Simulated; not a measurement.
Generalised stacking fault in ZrS

Level of theory: DFT PBEsol, scalar-relativistic, plane waves, PAW. The runs took a 420 eV cutoff, a Γ-centred 19×19×7 mesh and Gaussian smearing (0.15 eV). No spin polarisation. Energies are free energies at this smearing, counted from the undisturbed cell; pressure is positive in compression.

The undisturbed cell (relaxed at this level; it needn't be the usual structure):

```
Zr S
1.0
     2.58308   -2.58308    0.00000
     2.58308    0.00000   -2.58308
     5.16615    5.16615    5.16615
Zr S
3 3
Cartesian
  4.7356 2.1525 2.1525
  4.7356 -0.4306 -0.4306
  4.7356 4.7356 4.7356
  7.3186 2.1525 2.1525
  2.1525 2.1525 2.1525
  2.1525 -0.4306 -0.4306
```

The cut lies on the cell's a–b face, a (1 1 1) plane (indices in the standard cell, whose axes needn't be the Cartesian ones shown) of area 11.56 Å², between layers 1.49 Å apart. Vector c is tilted by f times 1·a + 0·b (length 3.653 Å) with the atoms' Cartesian places fixed: one unrelaxed fault a cell. The cell is metallic on the mesh throughout.

```tsv
f	γ (mJ/m²)	shear traction, the slope of γ along the slip (GPa)
0.0000	0	0.0
0.1000	399	22.5
0.2000	1700	49.1
0.4000	6270	54.1
```

By symmetry 0.6000 repeats 0.4000, 0.8000 repeats 0.2000 in energy, with the opposite slope along the path.

Cost: 4 runs of about 8.6 core-minutes in all, on Intel Xeon 6975P-C (Granite Rapids) (shared hosts).